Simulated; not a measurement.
## Could NbB$_{2}$ exist in this structure?

Plane-wave DFT with scalar-relativistic PAW potentials. The crystal relaxes under PBE to P6/mmm with a = 3.108 Å, c = 3.329 Å, 9.28 Å³/atom. No spin polarisation.

```cif
data_structure
_symmetry_space_group_name_H-M 'P6/mmm'
_symmetry_Int_Tables_number 191
_cell_length_a 3.1082
_cell_length_b 3.1082
_cell_length_c 3.3285
_cell_angle_alpha 90.000
_cell_angle_beta 90.000
_cell_angle_gamma 120.000
_cell_volume 27.85
loop_
_atom_site_label
_atom_site_type_symbol
_atom_site_symmetry_multiplicity
_atom_site_Wyckoff_symbol
_atom_site_fract_x
_atom_site_fract_y
_atom_site_fract_z
_atom_site_occupancy
Nb1 Nb 1 a 0.00000 0.00000 0.00000 1
B1 B 2 d 0.33333 0.66667 0.50000 1
```

Question: Test it against the elements, against displacements at the zone centre and against strain.

Answer:
- Energy over the elements: -0.731 eV/atom (PBE, standard states in the same functional, gases uncorrected)
- Optical modes at Γ: all 6 real, 428 to 807 cm⁻¹ (PBEsol, no gap at this level, so no LO-TO term)
- Least eigenvalue of the elastic tensor: 237 GPa (PBEsol, smearing 0.15 eV on a cell relaxed with it; where the run has no gap this value hangs on mesh and smearing)

It passes all three tests. So it is a local minimum against everything tried and bound against the elements. Modes at other wave vectors, other structures and decomposition into other compounds weren't tested here. The modes and the tensor belong to cells relaxed at their own level (9.11 Å³/atom for the tensor), not to the cell shown.

Cost: 3 runs of about 5.4 core-minutes in all, on Intel Xeon 6975P-C (Granite Rapids), Arm Neoverse V2 (shared hosts).